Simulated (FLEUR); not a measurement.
# SnAs (Fm-3m) in FLEUR: notebook

Aim: see how the results for SnAs move with the level of theory and the settings. Levels: revPBE, LDA. Tasks: single point.

Program: FLEUR MaX-R8.1 (later development tree). These are calculated values, not measurements. Logs are shortened: lines on timing, memory, paths and dates and some standing lists are left out, and cuts for length are marked.

### 1 The crystal as given

It takes space group Fm-3m (No. 225, cubic). Conventional cell: a = 5.681 Å, b = 5.681 Å, c = 5.681 Å, α = 90.00°, β = 90.00°, γ = 90.00°. Sn (site symmetry m-3m) is surrounded by 6 As at 2.84 Å. As (site symmetry m-3m) has 6 Sn at 2.84 Å as nearest neighbours.

### 2 Single point, revPBE

inp.xml reads:

```xml
<?xml version="1.0" encoding="UTF-8" standalone="no"?>
<fleurInput fleurInputVersion="0.39">
   <comment>
      SnAs                                                                                                
   </comment>
   <calculationSetup>
      <cutoffs Kmax="3.8" Gmax="11.8" GmaxXC="11.8" numbands="0"/>
      <scfLoop itmax="60" minDistance="0.00001" maxIterBroyd="15" imix="Anderson" alpha="0.05" precondParam="0.0" spinf="2.0" sdNocoIR="T"/>
      <coreElectrons ctail="T" frcor="F" kcrel="0" coretail_lmax="0"/>
      <xcFunctional name="rpbe" relativisticCorrections="F"/>
      <magnetism jspins="1"/>
      <soc l_soc="F" theta="0.0" phi="0.0" spav="F"/>
      <expertModes spex="0" secvar="F"/>
      <geometryOptimization l_f="F" forcealpha="1.0" forcemix="BFGS" epsdisp="0.00001" epsforce="0.00001"/>
      <ldaU l_linMix="F" mixParam="0.05" spinf="1.0"/>
   </calculationSetup>
   <cell>
      <bzIntegration valenceElectrons="43.0" mode="hist" fermiSmearingEnergy="0.00073499">
         <kPointListSelection listName="default-1"/>
         <!-- k-points included here -->
         <xi:include xmlns:xi="http://www.w3.org/2001/XInclude" href="kpts.xml"> </xi:include>
      </bzIntegration>
      <!-- symmetry operations included here -->
      <xi:include xmlns:xi="http://www.w3.org/2001/XInclude" href="sym.xml"> </xi:include>
      <bulkLattice scale="1.0">
         <bravaisMatrix>
            <row-1>    0.0000000000000000     5.3677670569262999     5.3677670569262999</row-1>
            <row-2>    5.3677670569262999     0.0000000000000000     5.3677670569262999</row-2>
            <row-3>    5.3677670569262999     5.3677670569262999     0.0000000000000000</row-3>
         </bravaisMatrix>
      </bulkLattice>
   </cell>
   <atomSpecies>
      <species name="Tin (Sn)" element="Sn" atomicNumber="50">
         <mtSphere radius="2.56" gridPoints="847" logIncrement="0.015"/>
         <atomicCutoffs lmax="10" lnonsphr="8"/>
         <electronConfig flipSpins="F">
            <coreConfig>(1s1/2) (2s1/2) (2p1/2) (2p3/2) (3s1/2) (3p1/2) (3p3/2) (3d3/2) (3d5/2)</coreConfig>
            <valenceConfig>(4s1/2) (4p1/2) (4p3/2) (5s1/2) (4d3/2) (4d5/2) (5p1/2) (5p3/2)</valenceConfig>
            <stateOccupation state="(5p1/2)" spinUp="0.333333" spinDown="0.333333"/>
            <stateOccupation state="(5p3/2)" spinUp="0.666667" spinDown="0.666667"/>
         </electronConfig>
         <energyParameters s="5" p="5" d="4" f="4"/>
         <lo type="SCLO" l="0" n="4" eDeriv="0"/>
         <lo type="SCLO" l="1" n="4" eDeriv="0"/>
         <lo type="SCLO" l="1" n="4" eDeriv="1"/>
         <lo type="SCLO" l="2" n="4" eDeriv="2"/>
         <lo type="SCLO" l="3" n="4" eDeriv="2"/>
      </species>
      <species name="Arsenic (As)" element="As" atomicNumber="33">
         <mtSphere radius="2.41" gridPoints="797" logIncrement="0.016"/>
         <atomicCutoffs lmax="10" lnonsphr="8"/>
         <electronConfig flipSpins="F">
            <coreConfig>(1s1/2) (2s1/2) (2p1/2) (2p3/2) (3s1/2)</coreConfig>
            <valenceConfig>(3p1/2) (3p3/2) (4s1/2) (3d3/2) (3d5/2) (4p1/2) (4p3/2)</valenceConfig>
            <stateOccupation state="(4p1/2)" spinUp="0.500000" spinDown="0.500000"/>
            <stateOccupation state="(4p3/2)" spinUp="1.000000" spinDown="1.000000"/>
         </electronConfig>
         <energyParameters s="4" p="4" d="3" f="4"/>
         <lo type="SCLO" l="1" n="3" eDeriv="0"/>
         <lo type="SCLO" l="1" n="3" eDeriv="1"/>
         <lo type="HELO" l="2" n="4" eDeriv="0"/>
         <lo type="HELO" l="2" n="4" eDeriv="1"/>
         <lo type="SCLO" l="0" n="4" eDeriv="2"/>
         <lo type="SCLO" l="3" n="4" eDeriv="2"/>
      </species>
   </atomSpecies>
   <atomGroups>
      <atomGroup species="Tin (Sn)">
         <relPos label="                   1">.0000000000 .0000000000 .0000000000</relPos>
         <force calculate="T" relaxXYZ="TTT"/>
      </atomGroup>
      <atomGroup species="Arsenic (As)">
         <relPos label="                   2">1.000/2.000 1.000/2.000 1.000/2.000</relPos>
         <force calculate="T" relaxXYZ="TTT"/>
      </atomGroup>
   </atomGroups>
   <output dos="F" band="F" slice="F">
      <checks vchk="F" cdinf="F"/>
      <bandDOS minEnergy="-.5*Htr" maxEnergy="0.5*Htr" sigma="0.015" storeEVData="T"/>
      <vacuumDOS vacdos="F" integ="F" star="F" nstars="0" locx1="0.0" locy1="0.0" locx2="0.0" locy2="0.0" nstm="0" tworkf="0.0"/>
      <unfoldingBand unfoldBand="F" supercellX="1" supercellY="1" supercellZ="1"/>
      <plotting iplot="0" polar="F">
         <plot TwoD="T" vec1="  1.0  0.0  0.0" vec2="  0.0  1.0  0.0" vec3="  0.0  0.0  1.0" zero="  0.0  0.0  0.0" file="plot"/>
      </plotting>
      <chargeDensitySlicing numkpt="0" minEigenval="0.0" maxEigenval="0.0" nnne="0" pallst="F"/>
      <specialOutput eonly="F"/>
      <moessbauerParams electricFieldGradient="T" isomerShift="T" coreHyperfine="T" valenceHyperfine="T"/>
      <magneticCircularDichroism mcd="F" energyLo="-10.0" energyUp="0.0"/>
   </output>
  <!-- We include the file relax.xml here to enable relaxations (see documentation) -->
  <xi:include xmlns:xi="http://www.w3.org/2001/XInclude" href="relax.xml"> <xi:fallback/> </xi:include>
</fleurInput>
```

crystal.txt reads:

```
SnAs
&input cartesian=F /
0.0000000000  2.8405000000  2.8405000000
2.8405000000  0.0000000000  2.8405000000
2.8405000000  2.8405000000  0.0000000000
1.8897261246
1.0 1.0 1.0

2
50 0.0000000000  0.0000000000  0.0000000000
33 0.5000000000  0.5000000000  0.5000000000

&kpt div1=8 div2=8 div3=8 gamma=T /
```

Potentials or basis: all-electron, FLAPW.

Command:

```bash
$ inpgen -f crystal.txt -profile fastHighL
$ # inp.xml edited to the form shown
$ fleur_MPI
```

Log:

```text
Welcome to FLEUR        (www.flapw.de)
      MaX-Release 8.1          (www.max-centre.eu)

 ========== k-point set info ==========
 Selected k-point list: default-1
 k-point list type: mesh
 8 x 8 x 8
 Number of k points: 29

 ------------Calculation Setup---------------------------
 Number of MPI-tasks      :            1
 Number of PE/node        :            1
 Number of OMP-threads    :            1
 Most efficient MPI parallelization for:
           1          29
 Additional eigenvalue parallelization possible
 Number of basis functions:          386
 Approximate size of matrices (H+S) per k-point:         0.002 GB
 --------------------------------------------------------
 Iteration:     1   Distance:       5.32733101 me/bohr^3
 Iteration:     2   Distance:       4.94541404 me/bohr^3
 Iteration:     3   Distance:       2.42212503 me/bohr^3
 Iteration:     4   Distance:       1.03054531 me/bohr^3
 Iteration:     5   Distance:       0.79433708 me/bohr^3
 Iteration:     6   Distance:       0.12821483 me/bohr^3
 Iteration:     7   Distance:       0.10429482 me/bohr^3
 Iteration:     8   Distance:       0.05818846 me/bohr^3
 Iteration:     9   Distance:       0.01039201 me/bohr^3
 Iteration:    10   Distance:       0.00442082 me/bohr^3
 Iteration:    11   Distance:       0.00081998 me/bohr^3
 Iteration:    12   Distance:       0.00049889 me/bohr^3
 Iteration:    13   Distance:       0.00004353 me/bohr^3
 Iteration:    14   Distance:       0.00001092 me/bohr^3
 Iteration:    15   Distance:       0.00001162 me/bohr^3
 Iteration:    16   Distance:       0.00001018 me/bohr^3
 Iteration:    17   Distance:       0.00000417 me/bohr^3

 ********************************************************************
 Run finished successfully
 Stop message:
   all done
 ********************************************************************
```

It took 34 s on 1 thread of Arm Neoverse V1, shared host; peak memory 0.08 GiB.

What came out:

```yaml
Free_energy: -229678.9779 eV
Band_gap_on_the_k_mesh: none (metal or under the smearing width)
Valence_electrons_inside_the_program's_atomic_spheres: Sn 20.00; As 19.52 (radii Sn 2.56, As 2.41 bohr)
```

Core levels (eV from the Fermi level):
| atom | levels |
| --- | --- |
| 1 Sn | 1s1/2 -28992.5, 2s1/2 -4372.0, 2p1/2 -4083.1, 2p3/2 -3852.5, 3s1/2 -840.3, 3p1/2 -723.0, 3p3/2 -680.9, 3d3/2 -473.9, 3d5/2 -465.2 |
| 2 As | 1s1/2 -11711.8, 2s1/2 -1481.2, 2p1/2 -1322.6, 2p3/2 -1286.1, 3s1/2 -185.2 |

### 3 Single point, LDA, collinear spin, ferromagnetic start

Changes to inp.xml since step 2:

```diff
@@ -6,7 +6,7 @@
    <calculationSetup>
-      <cutoffs Kmax="3.8" Gmax="11.8" GmaxXC="11.8" numbands="0"/>
+      <cutoffs Kmax="3.5" Gmax="17.5" GmaxXC="17.5" numbands="0"/>
       <scfLoop itmax="60" minDistance="0.00001" maxIterBroyd="15" imix="Anderson" alpha="0.05" precondParam="0.0" spinf="2.0" sdNocoIR="T"/>
       <coreElectrons ctail="T" frcor="F" kcrel="0" coretail_lmax="0"/>
-      <xcFunctional name="rpbe" relativisticCorrections="F"/>
-      <magnetism jspins="1"/>
+      <xcFunctional name="vwn" relativisticCorrections="F"/>
+      <magnetism jspins="2"/>
       <soc l_soc="F" theta="0.0" phi="0.0" spav="F"/>
@@ -17,3 +17,3 @@
    <cell>
-      <bzIntegration valenceElectrons="43.0" mode="hist" fermiSmearingEnergy="0.00073499">
+      <bzIntegration valenceElectrons="43.0" mode="hist" fermiSmearingEnergy="0.00734986">
          <kPointListSelection listName="default-1"/>
@@ -33,5 +33,5 @@
    <atomSpecies>
-      <species name="Tin (Sn)" element="Sn" atomicNumber="50">
+      <species name="Tin (Sn)  .501" element="Sn" atomicNumber="50">
          <mtSphere radius="2.56" gridPoints="847" logIncrement="0.015"/>
-         <atomicCutoffs lmax="10" lnonsphr="8"/>
+         <atomicCutoffs lmax="9" lnonsphr="7"/>
          <electronConfig flipSpins="F">
@@ -39,4 +39,4 @@
             <valenceConfig>(4s1/2) (4p1/2) (4p3/2) (5s1/2) (4d3/2) (4d5/2) (5p1/2) (5p3/2)</valenceConfig>
-            <stateOccupation state="(5p1/2)" spinUp="0.333333" spinDown="0.333333"/>
-            <stateOccupation state="(5p3/2)" spinUp="0.666667" spinDown="0.666667"/>
+            <stateOccupation state="(5p1/2)" spinUp="0.3333333333333" spinDown="0.3333333333333"/>
+            <stateOccupation state="(5p3/2)" spinUp="0.9171666666667" spinDown="0.4161666666667"/>
          </electronConfig>
@@ -51,3 +51,3 @@
          <mtSphere radius="2.41" gridPoints="797" logIncrement="0.016"/>
-         <atomicCutoffs lmax="10" lnonsphr="8"/>
+         <atomicCutoffs lmax="8" lnonsphr="6"/>
          <electronConfig flipSpins="F">
@@ -68,3 +68,3 @@
    <atomGroups>
-      <atomGroup species="Tin (Sn)">
+      <atomGroup species="Tin (Sn)  .501">
          <relPos label="                   1">.0000000000 .0000000000 .0000000000</relPos>
```

Changes to crystal.txt since step 2:

```diff
@@ -9,3 +9,3 @@
 2
-50 0.0000000000  0.0000000000  0.0000000000
+50 0.0000000000  0.0000000000  0.0000000000 : 0.501
 33 0.5000000000  0.5000000000  0.5000000000
```

Potentials or basis: all-electron, FLAPW.

Command:

```bash
$ inpgen -f crystal.txt -profile veryFastHighL
$ # inp.xml edited to the form shown
$ fleur_MPI
```

Run time: 45 s. Hardware: 1 thread of Arm Neoverse V1, shared host; peak memory 0.09 GiB.

Results (log left out):

```yaml
Free_energy: -229442.8128 eV
Band_gap_on_the_k_mesh: none (metal or under the smearing width)
Net_moment: 0.00 μB per cell
Valence_electrons_inside_the_program's_atomic_spheres: Sn 20.04; As 19.51 (radii Sn 2.56, As 2.41 bohr)
```

Levels at points of the mesh, in eV from the Fermi level:
Spin up:
| k point | band 18 | band 19 | band 20 | band 21 | band 22 | band 23 | band 24 | band 25 | band 26 | band 27 |
| --- | --- | --- | --- | --- | --- | --- | --- | --- | --- | --- |
| (0.00, 0.00, 0.00) | -13.33 | -2.64 | -1.07 | -1.07 | -1.07 | 5.56 | 5.56 | 5.56 | 6.18 | 6.18 |
| (0.00, 0.00, 0.50) | -11.19 | -8.60 | -0.56 | -0.56 | 0.90 | 1.40 | 1.40 | 2.49 | 9.99 | 11.20 |
| (0.00, 0.50, 0.50) | -10.61 | -5.89 | -5.59 | -3.32 | -3.32 | 2.80 | 7.66 | 7.66 | 9.20 | 12.06 |
Spin down:
| k point | band 18 | band 19 | band 20 | band 21 | band 22 | band 23 | band 24 | band 25 | band 26 | band 27 |
| --- | --- | --- | --- | --- | --- | --- | --- | --- | --- | --- |
| (0.00, 0.00, 0.00) | -13.33 | -2.64 | -1.07 | -1.07 | -1.07 | 5.56 | 5.56 | 5.56 | 6.18 | 6.18 |
| (0.00, 0.00, 0.50) | -11.19 | -8.60 | -0.56 | -0.56 | 0.90 | 1.40 | 1.40 | 2.49 | 9.99 | 11.20 |
| (0.00, 0.50, 0.50) | -10.61 | -5.89 | -5.59 | -3.32 | -3.32 | 2.80 | 7.66 | 7.66 | 9.20 | 12.06 |

Core levels (eV from the Fermi level):
```
atom                                                                                                                             levels
1 Sn  1s1/2 -28957.0, 2s1/2 -4367.3, 2p1/2 -4081.4, 2p3/2 -3851.1, 3s1/2 -838.6, 3p1/2 -722.3, 3p3/2 -680.2, 3d3/2 -473.9, 3d5/2 -465.2
2 As                                                          1s1/2 -11690.2, 2s1/2 -1478.5, 2p1/2 -1321.8, 2p3/2 -1285.3, 3s1/2 -184.1
```
